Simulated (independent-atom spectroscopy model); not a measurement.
**X-ray fluorescence of Tl₂TeBr₆**

Material: Tl₂TeBr₆, density 5.569 g/cm³ (from a DFT-relaxed cell). Calculated with the Sherman equation for a thick sample under monochromatic light: primary fluorescence only, ideal detector. Only a fixed set of main lines is modelled (Kα, Kβ; from Sc Lℓ, Lη, Lα, Lβ1-4,6,15, Lγ1-3; from Gd Mα and Mβ, which are rough), and Siegbahn partners within 80 eV are merged at their weighted mean. Lines under 1 keV or 0.3 % are left out.

Conditions: 17.479 keV photons, incidence 60°, take-off 40° from the surface.

```
energy (keV)  assignment  relative intensity  depth (μm)
       2.270    Tl Mα1,2                0.37        0.65
       8.953       Tl Lℓ                 1.2         6.1
      10.172      Tl Lα2                 3.0         7.5
      10.268      Tl Lα1                26.9         7.6
      10.994       Tl Lη                0.50         8.4
      11.812      Tl Lβ6                0.46         9.3
      11.908    Br Kα1,2               100.0         9.4
      11.931      Tl Lβ4                 1.8         9.4
      12.213      Tl Lβ1                21.2         9.6
      12.269   Tl Lβ2,15                 7.2         9.7
      12.390      Tl Lβ3                 2.1         9.8
      13.290    Br Kβ1,3                13.1         8.0
      13.469      Br Kβ2                 1.0         8.2
      14.291      Tl Lγ1                 2.8         6.4
      14.625      Tl Lγ2                0.32         6.6
      14.738      Tl Lγ3                0.36         6.1
```

The depth is the 1/e sampling depth of each line in this geometry.

No peak is listed for Te: its lines are not excited, lie outside the range or fall under the cut.
